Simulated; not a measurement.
**CoSbS (Paracostibite): properties at the relaxed cell**

This session takes CoSbS (Paracostibite) and sets out to relax it again with other functionals.

Method: DFT PBE, scalar-relativistic, plane waves, PAW.

1 further run of the same task is left out (set aside as unsound or not needed).

### 1 Starting point

Symmetry: Pbca, No. 61, orthorhombic system. Conventional cell: a = 5.840 Å, b = 5.975 Å, c = 11.696 Å, α = 90.00°, β = 90.00°, γ = 90.00°. Co (site symmetry 1) is surrounded by 3 S at 2.28 to 2.31 Å and 3 Sb at 2.53 to 2.57 Å. Sb (site symmetry 1) has 3 Co at 2.53 to 2.57 Å and 1 S at 2.55 Å as nearest neighbours. Around S (site symmetry 1) lie 3 Co at 2.28 to 2.31 Å and 1 Sb at 2.55 Å.

As a file:

```
CELL_PARAMETERS angstrom
5.83985 0.00000 0.00000
0.00000 5.97485 0.00000
0.00000 0.00000 11.69608
ATOMIC_POSITIONS crystal
Co 0.01537 0.16676 0.38514
Co 0.48463 0.83324 0.88514
Co 0.51537 0.33324 0.61486
Co 0.98463 0.66676 0.11486
Co 0.98463 0.83324 0.61486
Co 0.51537 0.16676 0.11486
Co 0.48463 0.66676 0.38514
Co 0.01537 0.33324 0.88514
Sb 0.11957 0.05010 0.18025
Sb 0.38043 0.94990 0.68025
Sb 0.61957 0.44990 0.81975
Sb 0.88043 0.55010 0.31975
Sb 0.88043 0.94990 0.81975
Sb 0.61957 0.05010 0.31975
Sb 0.38043 0.55010 0.18025
Sb 0.11957 0.44990 0.68025
S 0.86621 0.31468 0.06478
S 0.63379 0.68532 0.56478
S 0.36621 0.18532 0.93522
S 0.13379 0.81468 0.43522
S 0.13379 0.68532 0.93522
S 0.36621 0.31468 0.43522
S 0.63379 0.81468 0.06478
S 0.86621 0.18532 0.56478
```

This cell was relaxed beforehand with the same method: volume 17.00 Å³/atom, gap on the mesh 0.38 eV.

### 2 The cell under PBEsol

Contents of input.yaml:

```yaml
crystal:
  lattice:
    - [5.8398530498, 0.0, 0.0]
    - [0.0, 5.9748540481, 0.0]
    - [0.0, 0.0, 11.6960786731]
  atoms:
    - { symbol: Co, position: [0.0153651436, 0.1667602068, 0.3851386717] }
    - { symbol: Co, position: [0.4846348564, 0.8332397932, 0.8851386717] }
    - { symbol: Co, position: [0.5153651436, 0.3332397932, 0.6148613283] }
    - { symbol: Co, position: [0.9846348564, 0.6667602068, 0.1148613283] }
    - { symbol: Co, position: [0.9846348564, 0.8332397932, 0.6148613283] }
    - { symbol: Co, position: [0.5153651436, 0.1667602068, 0.1148613283] }
    - { symbol: Co, position: [0.4846348564, 0.6667602068, 0.3851386717] }
    - { symbol: Co, position: [0.0153651436, 0.3332397932, 0.8851386717] }
    - { symbol: Sb, position: [0.1195688557, 0.0500970306, 0.1802475799] }
    - { symbol: Sb, position: [0.3804311443, 0.9499029694, 0.6802475799] }
    - { symbol: Sb, position: [0.6195688557, 0.4499029694, 0.8197524201] }
    - { symbol: Sb, position: [0.8804311443, 0.5500970306, 0.3197524201] }
    - { symbol: Sb, position: [0.8804311443, 0.9499029694, 0.8197524201] }
    - { symbol: Sb, position: [0.6195688557, 0.0500970306, 0.3197524201] }
    - { symbol: Sb, position: [0.3804311443, 0.5500970306, 0.1802475799] }
    - { symbol: Sb, position: [0.1195688557, 0.4499029694, 0.6802475799] }
    - { symbol: S, position: [0.8662141803, 0.3146847976, 0.0647840177] }
    - { symbol: S, position: [0.6337858197, 0.6853152024, 0.5647840177] }
    - { symbol: S, position: [0.3662141803, 0.1853152024, 0.9352159823] }
    - { symbol: S, position: [0.1337858197, 0.8146847976, 0.4352159823] }
    - { symbol: S, position: [0.1337858197, 0.6853152024, 0.9352159823] }
    - { symbol: S, position: [0.3662141803, 0.3146847976, 0.4352159823] }
    - { symbol: S, position: [0.6337858197, 0.8146847976, 0.0647840177] }
    - { symbol: S, position: [0.8662141803, 0.1853152024, 0.5647840177] }
basis:
  ecutwfc: 420
kpoints:
  mp_grid: { grid: [6, 6, 4] }
hamiltonian:
  xc: pbesol
scf:
  occupations: { method: gaussian, width: 0.02 }
output:
  forces: true
  stress: true
  eigenvalues: true
relax:
  adjacent_minimum: "off"
  f_tol: 0.005
  max_steps: 50
  cell: { stress_tol: 0.05 }
```

Run with:

```sh
$ dft run input.yaml --threads 8 --pin off --max-ram 22528MiB --backend cpu --events-out ev --progress --plain --runs-dir out
```

The program printed:

```text
Warning: RAYON_NUM_THREADS=8 ignored (pool sized by the plan → 8); use --threads N
Engine: dft, x86_64-unknown-linux-gnu
Pseudopotentials: kind: paw
Pseudopotential: Co, paw, valence charge 17, recommended cutoff 420 eV (normal), Co.paw
Pseudopotential: Sb, paw, valence charge 15, recommended cutoff 420 eV (normal), Sb.paw
Pseudopotential: S, paw, valence charge 6, recommended cutoff 420 eV (normal), S.paw
Functional definition: PBEsol
  exchange = pbesol_x
  correlation = pbesol_c
Crystal: 24 atoms, lattice volume = 408.103 Å³
Basis set: ecut = 420 eV, 7931 PW (Γ), exchange–correlation on 80×80×160 points (8 copies of the dense FFT grid, shifted against one another)
Bands: 183, of which v1, the nominal top of the filled ones, is band 152 counted from 1 (151 counted from 0)
Symmetry: 8 space group operations
Space group: Pbca (ITA 61), of the structure as read, at distance tolerance 7.4e-5 Å
k-points: 48 of 144
Non-local potential: Co, projectors of the file, l = 0: 3, l = 1: 2, l = 2: 3, l = 3: 1
Non-local potential: Sb, projectors of the file, l = 0: 2, l = 1: 2, l = 2: 2, l = 3: 2
Non-local potential: S, projectors of the file, l = 0: 2, l = 1: 2, l = 2: 2
PAW form: soft (Blöchl's): semilocal exchange-correlation on the pseudo side does not see the compensation charge
PAW frozen core: Co, regenerated for the run's functional, and the local potential with it (the file was generated under x = pbe(κ = 0.804, μ = 0.2195149727645171), c = pbe(β = 0.06672455060314922))
PAW frozen core: Sb, regenerated for the run's functional, and the local potential with it (the file was generated under x = pbe(κ = 0.804, μ = 0.2195149727645171), c = pbe(β = 0.06672455060314922))
PAW frozen core: S, regenerated for the run's functional, and the local potential with it (the file was generated under x = pbe(κ = 0.804, μ = 0.2195149727645171), c = pbe(β = 0.06672455060314922))
PAW one-centre angular grid: Co, 590 points (default); XC on 64 Gauss nodes
PAW one-centre angular grid: Sb, 590 points (default); XC on 64 Gauss nodes
PAW one-centre angular grid: S, 110 points (default); XC on 64 Gauss nodes
Initial density: superposition of atomic densities (neutral atoms: chi_scale 0, normalization atom), corrected by the library's trained network
Initial wavefunctions: pseudopotential atomic-orbital guess
Functional: x = pbesol(κ = 0.804, μ = 0.12345679012345678), c = pbesol(β = 0.046)
SCF iter   1: F=—  HF=-99098.822817 eV  |F-HF|=—  |Δ(HF+E_count)|=         —  Δρ=1.67e-2  dr2=8.03e-1  ethr=1.77e-3  ⟨swp⟩=6.0  Hψ=32563  notcnv=0  defer=228
preconditioner: auto → Resta (q_TF=auto, 2.598 Å⁻¹)  ε∞=10.7  [insulator: Δε(μ)=0.414 eV  Ē_g=7.484 eV  σ=0.020 eV  W_gap=1.00  n_scr=124 (ndim 8)  ℏωp=23.3 eV  f_vac=0.000  D(μ)=0.00/eV (n_scr^D=0)  ε∞_Penn≈10.7]
SCF iter   2: F=—  HF=-99098.738300 eV  |F-HF|=—  |Δ(HF+E_count)|=   8.45e-2  Δρ=5.55e-3  dr2=1.12e-1  ethr=2.64e-4  ⟨swp⟩=2.0  Hψ=10446  notcnv=0  defer=1170
SCF iter   3: F=—  HF=-99098.724717 eV  |F-HF|=—  |Δ(HF+E_count)|=   1.36e-2  Δρ=9.43e-4  dr2=5.06e-3  ethr=3.69e-5  ⟨swp⟩=2.0  Hψ=9740  notcnv=0  defer=1170
SCF iter   4: F=—  HF=-99098.724000 eV  |F-HF|=—  |Δ(HF+E_count)|=   7.17e-4  Δρ=1.99e-4  dr2=1.75e-4  ethr=1.67e-6  ⟨swp⟩=2.0  Hψ=11772  notcnv=0  defer=1170
SCF iter   5: F=—  HF=-99098.724036 eV  |F-HF|=—  |Δ(HF+E_count)|=   3.64e-5  Δρ=7.27e-5  dr2=1.65e-5  ethr=5.75e-8  ⟨swp⟩=2.0  Hψ=11214  notcnv=0  defer=1170
SCF iter   6: F=—  HF=-99098.723751 eV  |F-HF|=—  |Δ(HF+E_count)|=   2.85e-4  Δρ=3.02e-5  dr2=3.27e-6  ethr=5.44e-9  ⟨swp⟩=2.0  Hψ=14956  notcnv=0  defer=1170
SCF iter   7: F=—  HF=-99098.723752 eV  |F-HF|=—  |Δ(HF+E_count)|=   4.34e-7  Δρ=9.96e-6  dr2=3.66e-7  ethr=1.08e-9  ⟨swp⟩=2.1  Hψ=11436  notcnv=0  defer=1170
SCF iter   8: F=-99098.723752 eV  HF=-99098.723752 eV  |F-HF|=2.10e-8  |Δ(HF+E_count)|=   1.33e-8  Δρ=4.22e-6  dr2=5.70e-8  ethr=3.29e-11  ⟨swp⟩=10.6  Hψ=41452  notcnv=0
SCF 1 converged in 8 iterations: F = -99098.723752 eV  dr2 = 5.70e-8
relax step   1: F+E_penalty+E_count = -99098.72375191 eV  Δ(F+E_penalty+E_count) = +0.000e0 eV  max|allowed force component| = 8.298e-2 eV/Å  Δτ_max = 0.0000 Å  P = -5.560 GPa  Ω = 408.103 Å³  (8 SCF iters, dr2 threshold 1.00e-7 eV, accepted)
[... from here on, the SCF cycles and remarks between the steps are left out ...]
relax step   2: F+E_penalty+E_count = -99099.01289905 eV  Δ(F+E_penalty+E_count) = -2.891e-1 eV  max|allowed force component| = 3.113e-1 eV/Å  Δτ_max = 0.0189 Å  P = +0.853 GPa  Ω = 387.768 Å³  energy of the carried Pulay correction = +8.854e-3 eV  (6 SCF iters, dr2 threshold 2.40e-6 eV, accepted)
relax step   3: F+E_penalty+E_count = -99099.05859863 eV  Δ(F+E_penalty+E_count) = -4.570e-2 eV  max|allowed force component| = 1.412e-1 eV/Å  Δτ_max = 0.0167 Å  P = -0.276 GPa  Ω = 390.703 Å³  energy of the carried Pulay correction = +7.548e-3 eV  (6 SCF iters, dr2 threshold 2.40e-6 eV, accepted)
relax step   4: F+E_penalty+E_count = -99099.06589877 eV  Δ(F+E_penalty+E_count) = -7.300e-3 eV  max|allowed force component| = 5.277e-2 eV/Å  Δτ_max = 0.0220 Å  P = +0.017 GPa  Ω = 389.678 Å³  energy of the carried Pulay correction = +8.003e-3 eV  (6 SCF iters, dr2 threshold 1.25e-6 eV, accepted)
relax step   5: F+E_penalty+E_count = -99099.06882091 eV  Δ(F+E_penalty+E_count) = -2.922e-3 eV  max|allowed force component| = 1.718e-2 eV/Å  Δτ_max = 0.0102 Å  P = +0.018 GPa  Ω = 389.744 Å³  energy of the carried Pulay correction = +7.974e-3 eV  (6 SCF iters, dr2 threshold 2.60e-7 eV, accepted)
relax step   6: F+E_penalty+E_count = -99099.06939097 eV  Δ(F+E_penalty+E_count) = -5.701e-4 eV  max|allowed force component| = 7.178e-3 eV/Å  Δτ_max = 0.0034 Å  P = +0.001 GPa  Ω = 389.785 Å³  energy of the carried Pulay correction = +7.956e-3 eV  (6 SCF iters, dr2 threshold 7.99e-8 eV, accepted)
relax step   7: F+E_penalty+E_count = -99099.06943820 eV  Δ(F+E_penalty+E_count) = -4.723e-5 eV  max|allowed force component| = 1.849e-3 eV/Å  Δτ_max = 0.0008 Å  P = +0.000 GPa  Ω = 389.783 Å³  energy of the carried Pulay correction = +7.956e-3 eV  (6 SCF iters, dr2 threshold 3.22e-9 eV, accepted)
relax step   8: F+E_penalty+E_count = -99099.06214491 eV  Δ(F+E_penalty+E_count) = +7.293e-3 eV  max|allowed force component| = 1.840e-3 eV/Å  Δτ_max = 0.0000 Å  P = -0.008 GPa  Ω = 389.783 Å³  stress off target by 1.48e-2 GPa  SCF on the basis re-selected at this cell (its energy is not comparable with the rows above)  (6 SCF iters)
basis re-selected at this cell: Δ(F+E_penalty+E_count) = +7.293e-3 eV, ΔP = -0.008 GPa vs the last step (what re-selecting the basis moved, of the pressure what is left beyond the Pulay correction that the steps carried, after the strain that the cell walked since its last selection, with what the two solves' SCF thresholds leave and, on support functions, any second-order correction that the steps lacked; it is no measure of the basis error at this ecutwfc). This SCF's stress stands 1.48e-2 GPa from its target on what of the cell is left free (relax.cell.stress_tol is 5.00e-2 GPa) and its largest allowed force component is 1.84e-3 eV/Å (relax.f_tol is 5.00e-3 eV/Å): within both
SCF converged after 6 iterations
Free energy (F): -99099.062145 eV
Harris-Foulkes:  -99099.062145 eV  (|F-HF|=5.82e-11)
Internal energy: -99099.062145 eV  (E = F + TS)
E sigma→0 (E₀):  -99099.062145 eV
Fermi energy:    13.808951 eV
--- Per-component energies (eV) ---
  E_band       = -3207.053622
  E_kinetic    = 6196.107587
  E_local      = -41764.546728  (includes V_loc(G=0)·N_el)
  E_nonlocal   = 6810.269612
  E_hartree    = 18307.693422
  E_xc         = -3151.560835
  E_vxc        = -3136.732251  (∫ρ·V_xc dr)
  E_paw        = -52553.085790  (= ΣΔE_a)
  E_vpaw       = -7927.539760  (= ΣTr[D̂ρ^β])
  E_aug_tail   = 0.000510  (compensation charges beyond the density's cutoff)
  E_ewald      = -32948.597728
  E_core_change = 4.657804  (= ΣΔE_core)
  E_smearing   = -0.000000  (= −TS)
  E_closure    = 0.000000  (closes the sum)
  Σ components = -99099.062145   (vs F -99099.062145, Δ=0.00e0)
--- Forces (eV/Å), atoms counted from 1 ---
  atom   1  Co     0.00019733     0.00122503    -0.00143798
  atom   2  Co    -0.00019733    -0.00122503    -0.00143798
  atom   3  Co     0.00019733    -0.00122503     0.00143798
  atom   4  Co    -0.00019733     0.00122503     0.00143798
  atom   5  Co    -0.00019733    -0.00122503     0.00143798
  atom   6  Co     0.00019733     0.00122503     0.00143798
  atom   7  Co    -0.00019733     0.00122503    -0.00143798
  atom   8  Co     0.00019733    -0.00122503    -0.00143798
  atom   9  Sb     0.00064066     0.00008129    -0.00184015
  atom  10  Sb    -0.00064066    -0.00008129    -0.00184015
  atom  11  Sb     0.00064066    -0.00008129     0.00184015
  atom  12  Sb    -0.00064066     0.00008129     0.00184015
  atom  13  Sb    -0.00064066    -0.00008129     0.00184015
  atom  14  Sb     0.00064066     0.00008129     0.00184015
  atom  15  Sb    -0.00064066     0.00008129    -0.00184015
  atom  16  Sb     0.00064066    -0.00008129    -0.00184015
  atom  17  S      0.00143391     0.00099217    -0.00182368
  atom  18  S     -0.00143391    -0.00099217    -0.00182368
  atom  19  S      0.00143391    -0.00099217     0.00182368
  atom  20  S     -0.00143391     0.00099217     0.00182368
  atom  21  S     -0.00143391    -0.00099217     0.00182368
  atom  22  S      0.00143391     0.00099217     0.00182368
  atom  23  S     -0.00143391     0.00099217    -0.00182368
  atom  24  S      0.00143391    -0.00099217    -0.00182368
  max |Σ_I F_I| component: 5.64e-17 eV/Å
--- Stress (GPa, compression-positive) ---
       -0.001425       0.000000       0.000000
        0.000000      -0.014813       0.000000
        0.000000       0.000000      -0.006724
  P = ⅓ Tr σ = -0.0077 GPa (-0.077 kbar)
--- Band table (eV; the first three rows and the last of 48) ---
  k-point 0: bands = ["-80.8345", "-80.8345", "-80.8345", "-80.8345", "-80.8343", "-80.8343", "-80.8343", "-80.8343", "-44.3655", "-44.3654", "-44.3652", "-44.3651", "-44.3641", "-44.3640", "-44.3637", "-44.3636", "-44.2854", "-44.2853", "-44.2850", "-44.2850", "-44.2849", "-44.2848", "-44.2848", "-44.2847", "-44.1989", "-44.1988", "-44.1985", "-44.1985", "-44.1963", "-44.1963", "-44.1963", "-44.1962", "-15.4022", "-15.4019", "-15.3819", "-15.3814", "-15.3783", "-15.3781", "-15.3630", "-15.3624", "-15.3463", "-15.3462", "-15.3430", "-15.3429", "-15.3334", "-15.3327", "-15.3290", "-15.3290", "-15.3151", "-15.3142", "-15.3132", "-15.3131", "-15.3113", "-15.3102", "-15.2960", "-15.2952", "-15.2343", "-15.2339", "-15.2337", "-15.2336", "-15.2227", "-15.2226", "-15.2175", "-15.2173", "-15.2141", "-15.2139", "-15.2113", "-15.2112", "-15.2084", "-15.2082", "-15.1920", "-15.1919", "-1.7693", "-1.3788", "-0.4648", "0.0437", "0.1281", "0.1842", "0.2087", "0.2648", "2.4392", "3.0501", "3.7469", "4.0113", "4.3534", "4.5968", "4.6908", "5.2823", "7.0171", "7.1562", "7.4918", "7.6963", "7.8196", "7.8307", "7.8812", "7.9650", "8.1399", "8.3769", "8.3925", "8.5257", "8.5323", "8.6209", "8.8455", "9.1759", "9.2525", "9.4099", "9.6466", "9.7191", "9.8585", "10.0332", "10.0696", "10.0779", "10.1379", "10.1868", "10.3239", "10.3325", "10.3449", "10.4226", "10.6342", "10.7132", "10.8959", "11.4134", "11.6554", "11.6610", "11.7529", "11.8153", "11.8948", "11.9632", "12.0795", "12.1425", "12.1849", "12.1968", "12.2086", "12.2229", "12.2483", "12.2979", "12.3069", "12.3115", "12.3287", "12.3423", "12.4617", "12.4704", "12.4908", "12.5498", "12.7017", "12.7333", "12.7599", "12.8977", "13.0326", "13.2020", "13.4268", "13.5784", "13.9808", "14.1220", "14.2079", "14.3255", "14.6330", "14.7044", "14.8342", "15.0291", "15.1425", "15.2645", "15.5258", "15.8951", "15.9926", "16.1176", "16.5567", "16.7120", "16.8702", "17.1388", "17.5194", "17.5731", "17.8029", "17.9450", "18.3317", "18.5097", "19.0851", "19.2682", "19.4594", "19.5956", "20.1889", "20.2424", "20.4174"]
[... 3 lines left out ...]
--- Relaxed structure (7 steps of the walk, 7 accepted, 1 SCFs on fresh bases) ---
  F+E_penalty+E_count = -99099.06214491 eV   max|allowed force component| = 1.840e-3 eV/Å   (the final SCF, on the basis selected at the relaxed cell)
  cell:  # Å, volume = 389.7834 Å³
    - [5.749620573550123, 0.0, 0.0]
    - [0.0, 5.886981702184713, 0.0]
    - [0.0, 0.0, 11.515730479866551]
  atoms:
    - { symbol: Co, position: [0.016188222263876333, 0.1673012214913175, 0.3855734712335708] }
    - { symbol: Co, position: [0.4838117777361236, 0.8326987785086825, 0.8855734712335708] }
    - { symbol: Co, position: [0.5161882222638763, 0.33269877850868257, 0.6144265287664292] }
    - { symbol: Co, position: [0.9838117777361235, 0.6673012214913175, 0.11442652876642932] }
    - { symbol: Co, position: [0.9838117777361235, 0.8326987785086825, 0.6144265287664292] }
    - { symbol: Co, position: [0.5161882222638763, 0.1673012214913175, 0.11442652876642932] }
    - { symbol: Co, position: [0.4838117777361236, 0.6673012214913175, 0.3855734712335708] }
    - { symbol: Co, position: [0.01618822226387633, 0.33269877850868257, 0.8855734712335708] }
    - { symbol: Sb, position: [0.1200316376294974, 0.04982149060772627, 0.18035717482837893] }
    - { symbol: Sb, position: [0.3799683623705026, 0.9501785093922739, 0.6803571748283789] }
    - { symbol: Sb, position: [0.6200316376294973, 0.4501785093922738, 0.819642825171621] }
    - { symbol: Sb, position: [0.8799683623705026, 0.5498214906077263, 0.31964282517162107] }
    - { symbol: Sb, position: [0.8799683623705026, 0.9501785093922739, 0.819642825171621] }
    - { symbol: Sb, position: [0.6200316376294973, 0.04982149060772627, 0.31964282517162107] }
    - { symbol: Sb, position: [0.3799683623705026, 0.5498214906077263, 0.18035717482837893] }
    - { symbol: Sb, position: [0.1200316376294974, 0.4501785093922738, 0.6803571748283789] }
    - { symbol: S, position: [0.8645698836775261, 0.31607185816632544, 0.06445359368358705] }
    - { symbol: S, position: [0.6354301163224737, 0.6839281418336746, 0.564453593683587] }
    - { symbol: S, position: [0.3645698836775262, 0.18392814183367462, 0.9355464063164132] }
    - { symbol: S, position: [0.1354301163224737, 0.8160718581663255, 0.4355464063164129] }
    - { symbol: S, position: [0.1354301163224737, 0.6839281418336746, 0.9355464063164132] }
    - { symbol: S, position: [0.3645698836775262, 0.31607185816632544, 0.4355464063164129] }
    - { symbol: S, position: [0.6354301163224737, 0.8160718581663255, 0.06445359368358705] }
    - { symbol: S, position: [0.8645698836775261, 0.18392814183367462, 0.564453593683587] }
```

Run time: 4.1 min. Hardware: 8 threads of AMD EPYC 7R43 (Zen 3), shared host; peak memory 4.7 GiB.

Relaxation path:

```csv
step,E - E(step 1) (eV/cell),largest force component (eV/Å),pressure (GPa),volume (Å³)
1,0.0000,0.0830,-5.56,408.10
2,-0.2891,0.3113,0.85,387.77
3,-0.3348,0.1412,-0.28,390.70
4,-0.3421,0.0528,0.02,389.68
5,-0.3451,0.0172,0.02,389.74
6,-0.3456,0.0072,0.00,389.78
7,-0.3457,0.0018,0.00,389.78
8,-0.3384,0.0018,-0.01,389.78
```

Step 1 is the start. Step 8 repeats the geometry before it on a plane-wave basis chosen anew for that cell, so its energy need not be comparable with the rows above.

|  | before | after | change |
| --- | --- | --- | --- |
| a (Å) | 5.840 | 5.750 | -1.5 % |
| b (Å) | 5.975 | 5.887 | -1.5 % |
| c (Å) | 11.696 | 11.516 | -1.5 % |
| volume (Å³/atom) | 17.00 | 16.24 | -4.5 % |
| shortest distance (Å) | 2.277 | 2.239 | -1.7 % |
| space group (0.01 Å) | Pbca | Pbca | same |

Forces and stress were held to the start's 8 operations: a distortion of lower symmetry was not tested.

[end of part 1 of 3]
